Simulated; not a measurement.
La8Si8Ni7: frames of a relaxation, V_Ni, charge +0, atoms relaxed at the host's cell

All numbers are calculated (PBEsol, no spin polarisation, no spin-orbit coupling; PAW set soft_2, 420 eV, k-mesh 3×3×3), not measured.

Positions in Å and forces in eV/Å; free energies count from the last frame.

```
23
Lattice="-2.070 2.070 -6.902 8.282 0.000 0.000 0.000 -8.282 0.000" Properties=species:S:1:pos:R:3:forces:R:3 pbc="T T T" step=1 dE=0.144eV
La    0.000    0.000   -6.873   -0.117   -0.004    0.017
La    4.141    0.000   -6.873    0.148   -0.121    0.051
La    0.000   -4.141   -6.873    0.079   -0.078   -0.038
La    4.141   -4.141   -6.873   -0.056    0.013   -0.080
La    0.000   -2.070   -3.422    0.066   -0.066    0.083
La    4.141   -2.070   -3.422   -0.047   -0.059   -0.003
La    0.000   -6.211   -3.422   -0.023    0.014    0.112
La    4.141   -6.211   -3.422   -0.002    0.043    0.063
Ni    2.070    0.000   -4.660   -0.009   -0.004   -0.014
Ni    6.211   -4.141   -4.660    0.005   -0.152    0.133
Ni    2.070   -4.141   -4.660    0.000   -0.011    0.017
Ni    0.000    0.000   -1.209   -0.035   -0.047   -0.035
Ni    4.141    0.000   -1.209   -0.020   -0.049   -0.010
Ni    0.000   -4.141   -1.209   -0.005    0.063    0.087
Ni    4.141   -4.141   -1.209    0.010    0.039   -0.005
Si    2.070   -2.070   -5.774    0.003    0.067    0.019
Si    6.235   -2.126   -5.746   -0.113   -0.179   -0.519
Si    2.070   -6.211   -5.774   -0.010   -0.083   -0.006
Si    6.204   -6.196   -5.765    0.035    0.460   -0.348
Si    6.204   -0.047   -2.286    0.064    0.155    0.461
Si    2.070    0.000   -2.323    0.019   -0.007   -0.045
Si    6.211   -4.141   -2.323   -0.008   -0.003    0.025
Si    2.070   -4.141   -2.323    0.015    0.010    0.034
```

```
23
Lattice="-2.070 2.070 -6.902 8.282 0.000 0.000 0.000 -8.282 0.000" Properties=species:S:1:pos:R:3:forces:R:3 pbc="T T T" step=2 dE=0.045eV
La   -0.052   -0.004   -6.856    0.143    0.004    0.002
La    4.204   -0.034   -6.831   -0.144    0.088    0.003
La    0.037   -4.160   -6.899    0.032    0.061    0.034
La    4.108   -4.129   -6.905   -0.053    0.023    0.161
La    0.007   -2.084   -3.409   -0.120    0.023   -0.143
La    4.136   -2.081   -3.428    0.110    0.021    0.003
La   -0.013   -6.206   -3.395   -0.013   -0.019   -0.044
La    4.148   -6.200   -3.393    0.033   -0.024   -0.170
Ni    2.069   -0.010   -4.661    0.027    0.024   -0.033
Ni    6.207   -4.129   -4.651    0.012   -0.109    0.049
Ni    2.071   -4.146   -4.661    0.011   -0.016   -0.018
Ni    0.021    0.009   -1.233   -0.087   -0.077    0.031
Ni    4.125   -0.025   -1.184    0.029   -0.051   -0.030
Ni    0.000   -4.138   -1.250    0.002    0.038    0.140
Ni    4.139   -4.119   -1.202    0.004    0.030    0.013
Si    2.067   -2.072   -5.770   -0.034    0.139   -0.007
Si    6.215   -2.168   -5.820    0.050   -0.215   -0.128
Si    2.068   -6.226   -5.757    0.033   -0.162    0.002
Si    6.214   -6.119   -5.818   -0.056    0.251   -0.058
Si    6.199   -0.027   -2.206    0.051   -0.037    0.189
Si    2.084   -0.010   -2.333   -0.032   -0.012   -0.030
Si    6.200   -4.129   -2.321    0.030    0.024   -0.032
Si    2.080   -4.135   -2.326   -0.028   -0.005    0.063
```

```
23
Lattice="-2.070 2.070 -6.902 8.282 0.000 0.000 0.000 -8.282 0.000" Properties=species:S:1:pos:R:3:forces:R:3 pbc="T T T" step=5 dE=0.000eV
La   -0.051    0.000   -6.871   -0.004   -0.001    0.002
La    4.201   -0.031   -6.808    0.001   -0.002   -0.001
La    0.072   -4.154   -6.920   -0.005    0.000   -0.002
La    4.066   -4.109   -6.859   -0.002   -0.002    0.002
La   -0.029   -2.079   -3.444    0.001   -0.001    0.001
La    4.169   -2.082   -3.426   -0.002    0.002   -0.001
La   -0.020   -6.212   -3.390   -0.005   -0.003   -0.004
La    4.164   -6.209   -3.421    0.005    0.005    0.001
Ni    2.068   -0.002   -4.656    0.005    0.006    0.001
Ni    6.226   -4.142   -4.630    0.001   -0.003    0.000
Ni    2.056   -4.147   -4.670   -0.002   -0.006   -0.001
Ni    0.024   -0.009   -1.233   -0.002   -0.001    0.000
Ni    4.118   -0.047   -1.188    0.003   -0.003   -0.004
Ni    0.007   -4.132   -1.242    0.003   -0.007   -0.001
Ni    4.137   -4.106   -1.202   -0.003    0.007    0.003
Si    2.053   -2.040   -5.760   -0.002    0.005   -0.003
Si    6.232   -2.221   -5.855    0.002    0.000    0.004
Si    2.066   -6.249   -5.755    0.001   -0.001   -0.006
Si    6.208   -6.066   -5.849   -0.002    0.003    0.003
Si    6.204   -0.017   -2.142    0.004    0.000    0.001
Si    2.081   -0.024   -2.346    0.000   -0.001   -0.004
Si    6.207   -4.139   -2.306   -0.001    0.005    0.003
Si    2.077   -4.124   -2.334    0.004    0.001    0.006
```

Caveats: a metal with Cr, Mn, Fe, Co or Ni was run without spin, and may be magnetic.

Wall times: PBEsol single point (24 atoms), 10 s; PBEsol cell relaxation (6 atoms), 25 s; PBEsol relaxation (23 atoms), 53 s. They ran on 8 threads of Intel Xeon 6975P-C (Granite Rapids). Launch command: `dft run input.yaml --threads 8 --pin off --max-ram 14336MiB --backend cpu --events-out ev --progress --plain --runs-dir out`. This isn't a like-for-like benchmark. The machines were shared, so the times are rough. The program was a development build.
